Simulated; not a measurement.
## Choice of functional: BaTe

```xyz
2
Lattice="0.0000 3.4100 3.4100 3.4100 0.0000 3.4100 3.4100 3.4100 0.0000" Properties=species:S:1:pos:R:3 pbc="T T T"
Ba    0.0000    0.0000    0.0000
Te    3.4100    3.4100    3.4100
```

Atoms are numbered in the order listed.

The cell is COD entry 1010423, as deposited and not checked against the literature; nothing was relaxed. It is an old determination, and later ones may differ.

No spin–orbit coupling, which matters for the heavy atoms here.

One fixed cell is solved with several functionals by LAPW (all electrons), scalar-relativistically. A positive pressure means that the functional wants a larger cell.

Sampling and basis: a Γ-centred 10×10×10 k mesh, Fermi–Dirac smearing of 0.05 eV, basis error target 0.25 meV/atom, no spin polarisation.

(1) Order the settings by the pressure that they give at this fixed cell, lowest first.
A. r²SCAN
B. LDA
C. PBE
D. PBEsol

Results:

(1) B (0.75 GPa), D (1.91 GPa), C (3.81 GPa), A (4.05 GPa).

Cost: 4 timed runs behind this (inputs of 2 atoms) took 16 to 34 s of wall time each, on one thread of Arm Neoverse V2 (where recorded). Some hosts were shared, so the times are rough. The program was a development build.
